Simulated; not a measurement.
Zn:

```xyz
2
Lattice="2.6700 0.0000 0.0000 -1.3350 2.3123 0.0000 0.0000 0.0000 4.9660" Properties=species:S:1:pos:R:3 pbc="T T T"
Zn    1.3350    0.7708    3.7245
Zn    0.0000    1.5415    1.2415
```

Base run:

| Property | Result |
| --- | --- |
| Program | unnamed code |
| Functional | PBE |
| Potentials or basis | all-electron LAPW, scalar-relativistic |
| Cutoff | 264 eV |
| Density cutoff | 1055 eV |
| Basis error allowed | 0.001 eV/atom |
| k mesh | 11 × 11 × 6 |
| Occupations | gaussian, width 0.05 eV |
| Spin | no spin polarisation |

Its results: band gap on the k mesh none (metal or under the smearing width); pressure -0.7 GPa.

Problem. After a change of settings the same cell gave: band gap on the k mesh none (metal or under the smearing width); pressure 2.4 GPa. Which change was it?
A. functional from PBE to RPBE
B. occupations from gaussian, width 0.05 eV to methfessel-paxton, width 0.2 eV
C. functional from PBE to LDA; occupations from gaussian, width 0.05 eV to gaussian, width 0.02 eV

Solution. A.

RPBE binds less tightly than PBE, so the same cell stands under more pressure.

Not every run made on this cell is shown here.

Timing: 8 timed runs behind this (inputs of 2 atoms) needed 12 to 21 s of wall time each (median 15 s), on one thread of Arm Neoverse V2. Of these: LDA single point, 12 s; PBE single point (2 runs), 12 s each; PBE band structure, 18 s; LDA band structure, 18 s. Each time covers all that its run computed. The hosts were shared, so the times are rough. The program was a development build.
